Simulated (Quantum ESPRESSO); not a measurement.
# CrAgO2 (R-3m) in Quantum ESPRESSO: reference runs

Reference runs on CrAgO2: the cell as given.

Everything below comes from runs of Quantum ESPRESSO 7.5. Logs are shortened: lines on timing, memory, paths and dates and some standing lists are left out, and cuts for length are marked.

## Step 1: The crystal as given

The structure is trigonal, space group R-3m (No. 166). The conventional cell has a = 2.985 Å, b = 2.985 Å, c = 18.510 Å, α = 90.00°, β = 90.00°, γ = 120.00°. Ag (site symmetry -3m) is surrounded by 2 O at 2.07 Å. Cr (site symmetry -3m) has 6 O at 2.00 Å as nearest neighbours. O (site symmetry 3m) is surrounded by 3 Cr at 2.00 Å and 1 Ag at 2.07 Å.

## Step 2: Single point, PBE, collinear spin, ferromagnetic start

pw.in

```
&CONTROL
  calculation = 'scf'
  prefix = 'pwscf'
  outdir = './tmp'
  pseudo_dir = './pseudo'
  tprnfor = .true.
  tstress = .true.
  disk_io = 'low'
/
&SYSTEM
  ibrav = 0
  celldm(1) = 8
  nat = 4
  ntyp = 3
  ecutwfc = 60
  ecutrho = 440
  nbnd = 34
  occupations = 'smearing'
  smearing = 'fd'
  degauss = 0.00367493
  nspin = 2
  starting_magnetization(1) = 0
  starting_magnetization(2) = 0.2143
  starting_magnetization(3) = 0
/
&ELECTRONS
  conv_thr = 8d-10
  electron_maxstep = 120
  mixing_beta = 0.3
/
ATOMIC_SPECIES
Ag   107.8682 Ag_ONCV_PBE-1.0.oncvpsp.upf
Cr    51.9961 cr_pbe_v1.5.uspp.F.UPF
O     15.9990 O.pbe-n-kjpaw_psl.0.1.UPF
CELL_PARAMETERS alat
  0.3525520301255   0.2035460095044   1.4574512736176
 -0.3525520301255   0.2035460095044   1.4574512736176
  0.0000000000000  -0.4070920189853   1.4574512736176
ATOMIC_POSITIONS crystal
Ag     0.0000000000    0.0000000000    0.0000000000
Cr     0.5000000000    0.5000000000    0.5000000000
O      0.8881000000    0.8881000000    0.8881000000
O      0.1119000000    0.1119000000    0.1119000000
K_POINTS automatic
10 10 10 0 0 0
```

pp_density.in

```
&INPUTPP
  prefix = 'pwscf'
  outdir = './tmp'
  filplot = 'density.dat'
  plot_num = 0
/
&PLOT
  nfile = 1
  filepp(1) = 'density.dat'
  iflag = 3
  output_format = 6
  fileout = 'density.cube'
/
```

pp_potential.in

```
&INPUTPP
  prefix = 'pwscf'
  outdir = './tmp'
  filplot = 'potential.dat'
  plot_num = 11
/
&PLOT
  nfile = 1
  filepp(1) = 'potential.dat'
  iflag = 3
  output_format = 6
  fileout = 'potential.cube'
/
```

pp_spin.in

```
&INPUTPP
  prefix = 'pwscf'
  outdir = './tmp'
  filplot = 'spin.dat'
  plot_num = 6
/
&PLOT
  nfile = 1
  filepp(1) = 'spin.dat'
  iflag = 3
  output_format = 6
  fileout = 'spin.cube'
/
```

Potentials or basis: SSSP 1.3 efficiency PBE.

On the command line:

```sh
$ OMP_NUM_THREADS=1 mpirun -n 2 pw.x -nk 2 -in pw.in > pw.out
$ OMP_NUM_THREADS=1 mpirun -n 1 pp.x -in pp_density.in > pp_density.out
$ OMP_NUM_THREADS=1 mpirun -n 1 pp.x -in pp_potential.in > pp_potential.out
$ OMP_NUM_THREADS=1 mpirun -n 1 pp.x -in pp_spin.in > pp_spin.out
```

pw.out:

```text
This program is part of the open-source Quantum ESPRESSO suite
     for quantum simulation of materials; please cite
         "P. Giannozzi et al., J. Phys.:Condens. Matter 21 395502 (2009);
         "P. Giannozzi et al., J. Phys.:Condens. Matter 29 465901 (2017);
         "P. Giannozzi et al., J. Chem. Phys. 152 154105 (2020);
     in publications or presentations arising from this work. More details at

     file O.pbe-n-kjpaw_psl.0.1.UPF: wavefunction(s)  2P renormalized
     Message from routine setup:
     using ibrav=0 with symmetry is DISCOURAGED, use correct ibrav instead
[... 6 lines left out ...]
     --------------------
     sticks:   dense  smooth     PW     G-vecs:    dense   smooth      PW
     Sum        2325    1259    415                50075    20097    3801

     Using Slab Decomposition

     bravais-lattice index     =            0
     lattice parameter (alat)  =       8.0000  a.u.
     unit-cell volume          =     321.2929 (a.u.)^3
     number of atoms/cell      =            4
     number of atomic types    =            3
     number of electrons       =        45.00
     number of Kohn-Sham states=           34
     kinetic-energy cutoff     =      60.0000  Ry
     charge density cutoff     =     440.0000  Ry
     scf convergence threshold =      8.0E-10
     mixing beta               =       0.3000
     number of iterations used =            8  plain     mixing
     Exchange-correlation= SLA  PW   PBX  PBC
                           (   1   4   3   4   0   0   0)

     celldm(1)=   8.000000  celldm(2)=   0.000000  celldm(3)=   0.000000
     celldm(4)=   0.000000  celldm(5)=   0.000000  celldm(6)=   0.000000

     crystal axes: (cart. coord. in units of alat)
               a(1) = (   0.352552   0.203546   1.457451 )
               a(2) = (  -0.352552   0.203546   1.457451 )
               a(3) = (   0.000000  -0.407092   1.457451 )

     reciprocal axes: (cart. coord. in units 2 pi/alat)
               b(1) = (  1.418230  0.818816  0.228710 )
               b(2) = ( -1.418230  0.818816  0.228710 )
               b(3) = ( -0.000000 -1.637631  0.228710 )

     PseudoPot. # 1 for Ag read from file:
     Ag_ONCV_PBE-1.0.oncvpsp.upf
     Pseudo is Norm-conserving, Zval = 19.0
     Generated using ONCVPSP code by D. R. Hamann
     Using radial grid of 1398 points,  6 beta functions with:
                l(1) =   0
                l(2) =   0
                l(3) =   1
                l(4) =   1
                l(5) =   2
                l(6) =   2

     PseudoPot. # 2 for Cr read from file:
     cr_pbe_v1.5.uspp.F.UPF
     Pseudo is Ultrasoft + core correction, Zval = 14.0
     Generated by new atomic code, or converted to UPF format
     Using radial grid of  857 points,  6 beta functions with:
                l(1) =   0
                l(2) =   0
                l(3) =   1
                l(4) =   1
                l(5) =   2
                l(6) =   2
     Q(r) pseudized with  8 coefficients,  rinner =    0.950   0.950   0.950
                                                       0.950   0.950

     PseudoPot. # 3 for O  read from file:
     O.pbe-n-kjpaw_psl.0.1.UPF
     Pseudo is Projector augmented-wave + core cor, Zval =  6.0
     Generated using "atomic" code by A. Dal Corso  v.5.0.99 svn rev. 10869
     Shape of augmentation charge: BESSEL
     Using radial grid of 1095 points,  4 beta functions with:
                l(1) =   0
                l(2) =   0
                l(3) =   1
                l(4) =   1
     Q(r) pseudized with 0 coefficients

     atomic species   valence    mass     pseudopotential
     Ag               19.00   107.86820     Ag( 1.00)
     Cr               14.00    51.99610     Cr( 1.00)
     O                 6.00    15.99900     O ( 1.00)

     Starting magnetic structure
     atomic species   magnetization
     Ag              0.000
     Cr              0.214
     O               0.000

     12 Sym. Ops., with inversion, found

   Cartesian axes

     site n.     atom                  positions (alat units)
         1        Ag     tau(   1) = (   0.0000000   0.0000000   0.0000000  )
         2        Cr     tau(   2) = (   0.0000000   0.0000000   2.1861769  )
         3        O      tau(   3) = (  -0.0000000   0.0000000   3.8830874  )
         4        O      tau(   4) = (   0.0000000   0.0000000   0.4892664  )

     number of k points=   116  Fermi-Dirac smearing, width (Ry)=  0.0037

     Number of k-points >= 100: set verbosity='high' to print them.

     Dense  grid:    50075 G-vectors     FFT dimensions: (  81,  81,  81)

     Smooth grid:    20097 G-vectors     FFT dimensions: (  60,  60,  60)

     Check: negative core charge=   -0.000004
     Generating pointlists ...
     new r_m :   0.2018 (alat units)  1.6146 (a.u.) for type    1
     new r_m :   0.1948 (alat units)  1.5586 (a.u.) for type    2
     new r_m :   0.1948 (alat units)  1.5586 (a.u.) for type    3

     Initial potential from superposition of free atoms

     starting charge      43.9997, renormalised to      45.0000

     negative rho (up, down):  4.547E-04 2.912E-04
     Starting wfcs are   28 randomized atomic wfcs +    6 random wfcs
     Checking if some PAW data can be deallocated...

     Self-consistent Calculation

     iteration #  1     ecut=    60.00 Ry     beta= 0.30
     Davidson diagonalization with overlap
     ethr =  1.00E-02,  avg # of iterations =  5.0

     total energy              =    -527.11080068 Ry
     estimated scf accuracy    <      41.61922260 Ry

     total magnetization       =     1.29 Bohr mag/cell
     absolute magnetization    =     1.59 Bohr mag/cell

     iteration #  2     ecut=    60.00 Ry     beta= 0.30
     Davidson diagonalization with overlap
     ethr =  1.00E-02,  avg # of iterations =  4.7

     negative rho (up, down):  0.000E+00 1.229E-04

     total energy              =    -542.85833901 Ry
     estimated scf accuracy    <      83.09849470 Ry

     total magnetization       =     0.16 Bohr mag/cell
     absolute magnetization    =     0.23 Bohr mag/cell

     iteration #  3     ecut=    60.00 Ry     beta= 0.30
     Davidson diagonalization with overlap
     ethr =  1.00E-02,  avg # of iterations =  5.0

     negative rho (up, down):  2.773E-05 1.881E-04

     total energy              =    -547.71081211 Ry
     estimated scf accuracy    <      16.53374057 Ry

     total magnetization       =     0.01 Bohr mag/cell
     absolute magnetization    =     0.12 Bohr mag/cell

     iteration #  4     ecut=    60.00 Ry     beta= 0.30
     Davidson diagonalization with overlap
     ethr =  1.00E-02,  avg # of iterations =  1.1

     negative rho (up, down):  1.851E-04 7.360E-04

     total energy              =    -545.36713145 Ry
     estimated scf accuracy    <      11.68698947 Ry

     total magnetization       =     0.38 Bohr mag/cell
     absolute magnetization    =     0.47 Bohr mag/cell

     iteration #  5     ecut=    60.00 Ry     beta= 0.30
     Davidson diagonalization with overlap
     ethr =  1.00E-02,  avg # of iterations =  2.1

     negative rho (up, down):  0.000E+00 6.557E-04

     total energy              =    -546.24505760 Ry
     estimated scf accuracy    <       0.52714287 Ry

     total magnetization       =     2.83 Bohr mag/cell
     absolute magnetization    =     2.84 Bohr mag/cell

     iteration #  6     ecut=    60.00 Ry     beta= 0.30
     Davidson diagonalization with overlap
     ethr =  1.17E-03,  avg # of iterations =  2.0

     negative rho (up, down):  0.000E+00 1.321E-03

     total energy              =    -546.25073610 Ry
     estimated scf accuracy    <       5.08089995 Ry

     total magnetization       =     1.10 Bohr mag/cell
     absolute magnetization    =     1.21 Bohr mag/cell

     iteration #  7     ecut=    60.00 Ry     beta= 0.30
     Davidson diagonalization with overlap
     ethr =  1.17E-03,  avg # of iterations =  1.0

     negative rho (up, down):  0.000E+00 1.709E-03

     total energy              =    -546.27536676 Ry
     estimated scf accuracy    <       1.38479882 Ry

     total magnetization       =     1.75 Bohr mag/cell
     absolute magnetization    =     2.00 Bohr mag/cell

     iteration #  8     ecut=    60.00 Ry     beta= 0.30
     Davidson diagonalization with overlap
     ethr =  1.17E-03,  avg # of iterations =  1.0

     negative rho (up, down):  0.000E+00 1.878E-03

     total energy              =    -546.28056546 Ry
     estimated scf accuracy    <       0.57555044 Ry

     total magnetization       =     2.20 Bohr mag/cell
     absolute magnetization    =     2.38 Bohr mag/cell

     iteration #  9     ecut=    60.00 Ry     beta= 0.30
     Davidson diagonalization with overlap
     ethr =  1.17E-03,  avg # of iterations =  1.1

     negative rho (up, down):  0.000E+00 3.711E-03

     total energy              =    -546.24692387 Ry
     estimated scf accuracy    <       0.43117963 Ry

     total magnetization       =     2.36 Bohr mag/cell
     absolute magnetization    =     2.50 Bohr mag/cell

     iteration # 10     ecut=    60.00 Ry     beta= 0.30
     Davidson diagonalization with overlap
     ethr =  9.58E-04,  avg # of iterations =  1.1
[... 73 lines left out ...]
     negative rho (up, down):  0.000E+00 4.393E-03

     total energy              =    -546.25898090 Ry
     estimated scf accuracy    <       0.00001228 Ry

     total magnetization       =     3.00 Bohr mag/cell
     absolute magnetization    =     3.08 Bohr mag/cell

     iteration # 17     ecut=    60.00 Ry     beta= 0.30
     Davidson diagonalization with overlap
     ethr =  2.73E-08,  avg # of iterations =  1.0

     negative rho (up, down):  0.000E+00 4.390E-03

     total energy              =    -546.25898302 Ry
     estimated scf accuracy    <       0.00000016 Ry

     total magnetization       =     3.00 Bohr mag/cell
     absolute magnetization    =     3.08 Bohr mag/cell

     iteration # 18     ecut=    60.00 Ry     beta= 0.30
     Davidson diagonalization with overlap
     ethr =  3.53E-10,  avg # of iterations =  2.0

     negative rho (up, down):  0.000E+00 4.392E-03

     total energy              =    -546.25898324 Ry
     estimated scf accuracy    <       0.00000022 Ry

     total magnetization       =     3.00 Bohr mag/cell
     absolute magnetization    =     3.08 Bohr mag/cell

     iteration # 19     ecut=    60.00 Ry     beta= 0.30
     Davidson diagonalization with overlap
     ethr =  3.53E-10,  avg # of iterations =  1.2

     negative rho (up, down):  0.000E+00 4.391E-03

     total energy              =    -546.25898335 Ry
     estimated scf accuracy    <          8.6E-09 Ry

     total magnetization       =     3.00 Bohr mag/cell
     absolute magnetization    =     3.08 Bohr mag/cell

     iteration # 20     ecut=    60.00 Ry     beta= 0.30
     Davidson diagonalization with overlap
     ethr =  1.91E-11,  avg # of iterations =  2.0

     negative rho (up, down):  0.000E+00 4.391E-03

     total energy              =    -546.25898339 Ry
     estimated scf accuracy    <          2.6E-09 Ry

     total magnetization       =     3.00 Bohr mag/cell
     absolute magnetization    =     3.08 Bohr mag/cell

     iteration # 21     ecut=    60.00 Ry     beta= 0.30
     Davidson diagonalization with overlap
     ethr =  5.70E-12,  avg # of iterations =  2.0

     negative rho (up, down):  0.000E+00 4.391E-03

     total energy              =    -546.25898341 Ry
     estimated scf accuracy    <          1.4E-09 Ry

     total magnetization       =     3.00 Bohr mag/cell
     absolute magnetization    =     3.08 Bohr mag/cell

     iteration # 22     ecut=    60.00 Ry     beta= 0.30
     Davidson diagonalization with overlap
     ethr =  3.16E-12,  avg # of iterations =  1.5

     negative rho (up, down):  0.000E+00 4.391E-03

     Magnetic moment per site  (integrated on atomic sphere of radius R)
     atom   1 (R=0.202)  charge= 15.3608  magn=  0.0145
     atom   2 (R=0.195)  charge= 10.9681  magn=  2.4136
     atom   3 (R=0.195)  charge=  5.5159  magn=  0.0004
     atom   4 (R=0.195)  charge=  5.5159  magn=  0.0004

     End of self-consistent calculation

     Number of k-points >= 100: set verbosity='high' to print the bands.

     the Fermi energy is    13.6290 ev

!    total energy              =    -546.25898343 Ry
     estimated scf accuracy    <          8.5E-11 Ry
     smearing contrib. (-TS)   =      -0.00000169 Ry
     internal energy E=F+TS    =    -546.25898174 Ry

     The total energy is F=E-TS. E is the sum of the following terms:
     one-electron contribution =    -226.02692599 Ry
     hartree contribution      =     135.22754220 Ry
     xc contribution           =     -64.58301696 Ry
     ewald contribution        =    -371.84932743 Ry
     one-center paw contrib.   =     -19.02725356 Ry

     total magnetization       =     3.00 Bohr mag/cell
     absolute magnetization    =     3.08 Bohr mag/cell

     convergence has been achieved in  22 iterations

     negative rho (up, down):  0.000E+00 4.391E-03

     Forces acting on atoms (cartesian axes, Ry/au):

     atom    1 type  1   force =     0.00000000    0.00000000    0.00000000
     atom    2 type  2   force =     0.00000000    0.00000000   -0.00000000
     atom    3 type  3   force =    -0.00000000    0.00000000   -0.02490240
     atom    4 type  3   force =     0.00000000   -0.00000000    0.02490240

     Total force =     0.035217     Total SCF correction =     0.000010

     Computing stress (Cartesian axis) and pressure

     negative rho (up, down):  0.000E+00 4.391E-03
          total   stress  (Ry/bohr**3)                   (kbar)     P=       40.72
   0.00019336  -0.00000000   0.00000000           28.44       -0.00        0.00
   0.00000000   0.00019336  -0.00000000            0.00       28.44       -0.00
   0.00000000  -0.00000000   0.00044367            0.00       -0.00       65.27

=------------------------------------------------------------------------------=
   JOB DONE.
=------------------------------------------------------------------------------=
```

Run time: 18 min. Hardware: 2 MPI ranks of Intel Xeon Platinum 8259CL at 2.50GHz (Skylake/Cascade Lake), shared host; peak memory 0.8 GiB.

What came out:

```
Free energy                                           : -7432.2321 eV
Pressure                                              : 4.1 GPa
Largest force                                         : 0.640 eV/Å
Band gap on the k mesh                                : 0.60 eV, indirect (least direct gap 0.91 eV)
Net moment                                            : 3.00 μB per cell
Absolute moment                                       : 3.08 μB per cell
Site moments                                          : Ag +0.01; Cr +2.41; O +0.00 μB
Valence electrons inside the program's atomic spheres : Ag 15.36; Cr 10.97; O 5.52
```

Forces in eV/Å, atoms in the order of the input:
```
Ag   0.000  0.000  0.000
Cr   0.000  0.000  0.000
O    0.000  0.000 -0.640
O    0.000  0.000  0.640
```

Stress tensor (GPa, compression positive):
```
2.84 0.00 0.00
0.00 2.84 0.00
0.00 0.00 6.53
```

Levels at points of the mesh, in eV from the valence-band top:
Spin up:
```csv
k point,band 21,band 22,band 23,band 24,band 25,band 26,band 27,band 28
"(0.00, 0.00, 0.00)",-2.63,-1.15,-1.15,-1.00,1.44,2.85,2.85,5.61
"(0.00, 0.00, -0.50)",-1.25,-1.24,-0.48,-0.28,2.15,2.53,2.66,5.87
"(0.00, -0.50, -0.50)",-2.17,-0.69,-0.48,-0.18,2.29,2.32,2.80,6.54
"(-0.50, -0.50, -0.50)",-1.98,-1.17,-1.17,-0.15,2.31,2.71,2.71,4.28
```
Spin down:
```csv
k point,band 19,band 20,band 21,band 22,band 23,band 24
"(0.00, 0.00, 0.00)",-3.29,-2.63,-2.63,0.60,1.96,1.96
"(0.00, 0.00, -0.50)",-2.96,-2.69,-1.19,1.23,2.64,2.89
"(0.00, -0.50, -0.50)",-3.18,-2.96,-1.54,1.78,2.41,2.90
"(-0.50, -0.50, -0.50)",-4.14,-1.98,-1.98,1.95,1.95,2.37
```

Caveat: a cell with one magnetic atom can't hold antiferromagnetic order, which such compounds often take. A k mesh can miss the band edges.
